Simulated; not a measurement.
# Cr: the effect of fixed moment

Cr:

```
Cr
1.0
    -1.48445    1.48445    1.48445
     1.48445   -1.48445    1.48445
     1.48445    1.48445   -1.48445
Cr
1
Direct
  0.00000 0.00000 0.00000
```

Alike in all runs:

```yaml
Program: an electronic-structure code
Task: single point
Functional: PBEsol
Potentials_or_basis: built-in PAW
Cutoff: "420 eV (not typed: the program's choice for these potentials)"
k_mesh: 10 × 10 × 10
Occupations: fermi-dirac, width 0.05 eV
```

```tsv
fixed moment	spin	starting moments	energy over the lowest run (meV/atom)	pressure (GPa)
0	collinear spin, program default start	-	0.0	-31.8
0.8	collinear spin, ferromagnetic start	[0.8] μB	230.6	-26.6
1.5	collinear spin, ferromagnetic start	[1.5] μB	?	?
2.2	collinear spin, ferromagnetic start	[2.2] μB	937.0	-2.9
3	collinear spin, ferromagnetic start	[3.0] μB	1407.9	17.2
3.8	collinear spin, ferromagnetic start	[3.8] μB	1944.5	40.3
4.5	collinear spin, ferromagnetic start	[4.5] μB	2779.9	66.3
6	collinear spin, ferromagnetic start	[6.0] μB	6946.5	130.5
```

**Question.** What does the run with fixed moment 1.5 give?

**Answer.** Energy over the lowest run 574.1 meV/atom; pressure -16.4 GPa.

Worked out: A parabola through the other rows of the energy over the lowest run, of slope 311 meV/atom per unit of fixed moment there, gives 171.4 meV/atom, against the run's 574.1. A parabola through the other rows of the pressure, of slope 16.4 GPa per unit of fixed moment there, gives -16.0 GPa, against the run's -16.4.

Caveats: the total moment is fixed, so each spin has its own Fermi level; the PAW data sets come from PBE, with cores solved anew for the run's functional, which leaves a small shift of forces and pressure; the thresholds are loose for stress; the pressure on the cell as given is tens of GPa (some runs).

Time and hardware: 8 timed runs behind this (PBEsol single point) took 0.44 to 0.83 s of wall time each (median 0.7 s), on 2 threads of Arm Neoverse V2. Launch command: `dft run input.yaml --threads 2 --pin off --max-ram 5632MiB --backend cpu --events-out ev --progress --plain --runs-dir out`. The hosts were shared, and the program was a development build.
